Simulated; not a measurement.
## Property card for SiS₂

Theory: DFT r2SCAN, scalar-relativistic, plane waves, PAW.

Cutoff 500 eV; k points 6×6×6 on the computed 6-atom cell (Γ-centred); Gaussian smearing, width 0.02 eV; no spin polarisation.

The structure is relaxed at this level of theory with its symmetry kept. Whether it is the stable form of this composition wasn't checked.

The structure is tetragonal, space group I-42d (No. 122). Conventional cell: a = 5.554 Å, b = 5.554 Å, c = 8.697 Å, α = 90.00°, β = 90.00°, γ = 90.00°. Si (site symmetry -4) is surrounded by 4 S at 2.14 Å. S (site symmetry 2) is surrounded by 2 Si at 2.14 Å.

* Volume per atom: 22.35 Å³
* Formation energy from the elements' standard states (uncorrected): -0.739 eV/atom
* Generalised Kohn–Sham band gap: 3.53 eV, indirect from (0.339, -0.339, 0.339) to Γ
* Löwdin character of the top 1 eV of the valence band: S 3p 94 %
* Löwdin character of the lowest 1 eV of the conduction band: S 3p 30 %, Si 3p 27 %, Si 3s 20 %, unprojected 16 %
* Electron masses at the edge by Cartesian direction of the standard setting (m_e; degenerate bands sorted by energy; no spin-orbit coupling): x: 0.61; y: 0.61; z: 0.38
* Hole masses at the edge by Cartesian direction of the standard setting (m_e; degenerate bands sorted by energy; no spin-orbit coupling): x: 1.6; y: 0.94; z: 1.0
* Bulk modulus: 28.3 GPa
* Its pressure derivative: 3.7
* Bader charges (e): Si (2 in the cell) 2.67, S (4 in the cell) -1.33

Time and hardware: 9 of the runs behind this (inputs of 2 to 32 atoms) took 3 to 93 s of wall time each (median 45 s), on 1 to 10 threads of Arm Neoverse V1 or Intel Xeon Platinum 8259CL (Skylake/Cascade Lake), where recorded. For example: r2SCAN fixed-volume relaxation (4 runs), 41 to 66 s each on 2 threads; r2SCAN single point, 93 s on 2 threads. Each time covers all that its run computed. Some hosts were shared, and the program was a development build.
